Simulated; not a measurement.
**How much do the gradients of PbSe with iodine replacing Se depend on the method?**

Cell: a supercell of PbSe (rock salt type, Fm-3m) built from a COD entry, with the ions relaxed around the defect (PBE).

```yaml
crystal:
  lattice:
    - [0.00000, 9.18195, 9.18195]
    - [9.18195, 0.00000, 9.18195]
    - [9.18195, 9.18195, 0.00000]
  atoms:
    - { symbol: Pb, position: [0.99979, 0.99979, 0.99979] }
    - { symbol: Pb, position: [0.98885, 0.98885, 0.34448] }
    - { symbol: Pb, position: [0.99979, 0.99979, 0.66730] }
    - { symbol: Pb, position: [0.98885, 0.34448, 0.98885] }
    - { symbol: Pb, position: [0.98885, 0.34448, 0.34448] }
    - { symbol: Pb, position: [0.00224, 0.33110, 0.66667] }
    - { symbol: Pb, position: [0.99979, 0.66730, 0.99979] }
    - { symbol: Pb, position: [0.00224, 0.66667, 0.33110] }
    - { symbol: Pb, position: [0.00224, 0.66667, 0.66667] }
    - { symbol: Pb, position: [0.34448, 0.98885, 0.98885] }
    - { symbol: Pb, position: [0.34448, 0.98885, 0.34448] }
    - { symbol: Pb, position: [0.33110, 0.00224, 0.66667] }
    - { symbol: Pb, position: [0.34448, 0.34448, 0.98885] }
    - { symbol: Pb, position: [0.33355, 0.33355, 0.33355] }
    - { symbol: Pb, position: [0.33355, 0.33355, 0.66603] }
    - { symbol: Pb, position: [0.33110, 0.66667, 0.00224] }
    - { symbol: Pb, position: [0.33355, 0.66603, 0.33355] }
    - { symbol: Pb, position: [0.33110, 0.66667, 0.66667] }
    - { symbol: Pb, position: [0.66730, 0.99979, 0.99979] }
    - { symbol: Pb, position: [0.66667, 0.00224, 0.33110] }
    - { symbol: Pb, position: [0.66667, 0.00224, 0.66667] }
    - { symbol: Pb, position: [0.66667, 0.33110, 0.00224] }
    - { symbol: Pb, position: [0.66603, 0.33355, 0.33355] }
    - { symbol: Pb, position: [0.66667, 0.33110, 0.66667] }
    - { symbol: Pb, position: [0.66667, 0.66667, 0.00224] }
    - { symbol: Pb, position: [0.66667, 0.66667, 0.33110] }
    - { symbol: Pb, position: [0.66667, 0.66667, 0.66667] }
    - { symbol: I, position: [0.16667, 0.16667, 0.16667] }
    - { symbol: Se, position: [0.16667, 0.16667, 0.49889] }
    - { symbol: Se, position: [0.16667, 0.16667, 0.83444] }
    - { symbol: Se, position: [0.16667, 0.49889, 0.16667] }
    - { symbol: Se, position: [0.16596, 0.50024, 0.50024] }
    - { symbol: Se, position: [0.16667, 0.49889, 0.83444] }
    - { symbol: Se, position: [0.16667, 0.83444, 0.16667] }
    - { symbol: Se, position: [0.16667, 0.83444, 0.49889] }
    - { symbol: Se, position: [0.16737, 0.83310, 0.83310] }
    - { symbol: Se, position: [0.49889, 0.16667, 0.16667] }
    - { symbol: Se, position: [0.50024, 0.16596, 0.50024] }
    - { symbol: Se, position: [0.49889, 0.16667, 0.83444] }
    - { symbol: Se, position: [0.50024, 0.50024, 0.16596] }
    - { symbol: Se, position: [0.50024, 0.50024, 0.50024] }
    - { symbol: Se, position: [0.50304, 0.50304, 0.83029] }
    - { symbol: Se, position: [0.49889, 0.83444, 0.16667] }
    - { symbol: Se, position: [0.50304, 0.83029, 0.50304] }
    - { symbol: Se, position: [0.50304, 0.83029, 0.83029] }
    - { symbol: Se, position: [0.83444, 0.16667, 0.16667] }
    - { symbol: Se, position: [0.83444, 0.16667, 0.49889] }
    - { symbol: Se, position: [0.83310, 0.16737, 0.83310] }
    - { symbol: Se, position: [0.83444, 0.49889, 0.16667] }
    - { symbol: Se, position: [0.83029, 0.50304, 0.50304] }
    - { symbol: Se, position: [0.83029, 0.50304, 0.83029] }
    - { symbol: Se, position: [0.83310, 0.83310, 0.16737] }
    - { symbol: Se, position: [0.83029, 0.83029, 0.50304] }
    - { symbol: Se, position: [0.83310, 0.83310, 0.83310] }
```

Atom numbers follow the list; atoms alike are taken as one site, whose name carries the number of the first.

First run. Computed with an electronic-structure code: DFT, PBE, plane waves and PAW, scalar-relativistic, 420 eV cutoff, Γ-centred 2×2×2 k-points, Fermi–Dirac smearing 0.01 eV, cell charge +1.

```json
{"site": "Pb1", "atom": "1", "V_zz (10²¹ V/m²)": "0.092", "η": "0.00"}
{"site": "Pb2", "atom": "2", "V_zz (10²¹ V/m²)": "-0.17", "η": "0.00"}
{"site": "Pb6", "atom": "6", "V_zz (10²¹ V/m²)": "-1.60", "η": "0.09"}
{"site": "I", "atom": "28", "V_zz (10²¹ V/m²)": "0.00", "η": "–"}
{"site": "Se29", "atom": "29", "V_zz (10²¹ V/m²)": "2.45", "η": "0.22"}
{"site": "Se32", "atom": "32", "V_zz (10²¹ V/m²)": "-0.52", "η": "0.00"}
{"site": "Se42", "atom": "42", "V_zz (10²¹ V/m²)": "3.20", "η": "0.00"}
```

Second run. The same atoms and settings, except that the functional is r2SCAN and the cutoff is 500 eV.

Task: What does the second run give?

Result: 

| site | atom | V_zz | η | change of V_zz |
| --- | --- | --- | --- | --- |
| Pb1 | 1 | 0.094 | 0.00 | 0.00 |
| Pb2 | 2 | -0.46 | 0.00 | -0.29 |
| Pb6 | 6 | -1.69 | 0.08 | -0.09 |
| I | 28 | 0.00 | – | 0.00 |
| Se29 | 29 | 2.46 | 0.18 | +0.01 |
| Se32 | 32 | -0.51 | 0.00 | +0.01 |
| Se42 | 42 | 3.35 | 0.00 | +0.15 |

The largest change of V_zz is on Pb2, from -0.17 to -0.46. In per cent, |V_zz| changes by +6 on Pb, -2 to +5 on Se (all sites that start above 0.5). Other sites without a gradient aren't listed.

The defect repeats with the cell of 54 atoms, so it feels its images: sites between two images don't show the values beside a lone defect, and zeros or small values of η there can come from the images' arrangement. The relaxation keeps the site symmetry m-3m of the start, so the impurity can't leave its site; a start off the site could end lower. A uniform background compensates the cell's charge. Spin–orbit coupling is left out, which by the program's warning shifts gradients at and beside heavy atoms such as Pb by some per cent, and by up to a factor of two.
For the first run: With a gap of 0.3 eV on this mesh, small gradients can still move by 0.1 × 10²¹ V/m² or more as the k-mesh gets denser.
For the second run: With a gap of 0.6 eV on this mesh, small gradients can still move by 0.1 × 10²¹ V/m² or more as the k-mesh gets denser.

Cost: of two timed runs behind this (inputs of 54 atoms), the shorter took 5.8 min of wall time and the longer 6.9 min, on 4 threads of Arm Neoverse N1. Launch command: `dft run input.yaml --threads 4 --pin off --max-ram 10240MiB --backend cpu --events-out ev --progress --plain --runs-dir out`. The hosts were shared with other jobs. The program was a development build.
